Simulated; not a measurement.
Write the native input for the program that does the following.

```
Task                  : relaxation of cell and atoms
Functional            : r2SCAN
Potentials or basis   : built-in PAW
Cutoff                : 500 eV (not typed: the program's choice for these potentials)
k mesh                : 7 × 7 × 7
Occupations           : fermi-dirac, width 0.05 eV
Spin                  : no spin polarisation
Target pressure       : 5 GPa
Target pressure (GPa) : 5
```

LaZn:

```
La Zn
1.0
     3.75000    0.00000    0.00000
     0.00000    3.75000    0.00000
     0.00000    0.00000    3.75000
La Zn
1 1
Direct
  0.50000 0.50000 0.50000
  0.00000 0.00000 0.00000
```

The input as run:

input.yaml

```yaml
crystal:
  lattice:
    - [3.75, 0.0, 0.0]
    - [0.0, 3.75, 0.0]
    - [0.0, 0.0, 3.75]
  atoms:
    - { symbol: La, position: [0.5, 0.5, 0.5] }
    - { symbol: Zn, position: [0.0, 0.0, 0.0] }
hamiltonian:
  xc: r2scan
  pseudopotentials: { kind: paw }
kpoints:
  mp_grid: { grid: [7, 7, 7] }
scf:
  occupations: { method: fermi_dirac, width: 0.05 }
output:
  forces: true
  stress: true
  eigenvalues: true
  write_density: true
  write_potential: true
  elf: true
  volumetric_format: npy
relax:
  f_tol: 0.01
  max_steps: 40
  cell: { stress_tol: 0.05, p_target: 5.0 }
```

Potentials or basis: built-in PAW.

Run with:

```sh
$ dft run input.yaml --threads 2 --pin off --max-ram 5632MiB --backend cpu --events-out ev --progress --plain --runs-dir out
```

Results of the run:

```
Relaxed volume                                         : 24.35 Å³/atom
Relaxed cell                                           : a = 3.652 Å, b = 3.652 Å, c = 3.652 Å, α = 90.00°, β = 90.00°, γ = 90.00°
Space group after relaxing (to 0.05 Å)                 : Pm-3m (No. 221)
Energy change on relaxing (the enthalpy is what falls) : +31.6 meV/atom
Ionic steps                                            : 5
Pressure after relaxing                                : 5.0 GPa
Band gap on the k mesh                                 : none (metal or under the smearing width)
```

Caveat: the magnetic or orbital state may not be the lowest; the plane-wave basis is chosen anew once the cell has moved, so the energies of steps on either side of that aren't comparable; the PAW data sets come from PBE, with cores solved anew for the run's functional, which leaves a small shift of forces and pressure.

It took 12 s on 2 threads of Arm Neoverse V1, on a shared host, peak memory 0.46 GiB.
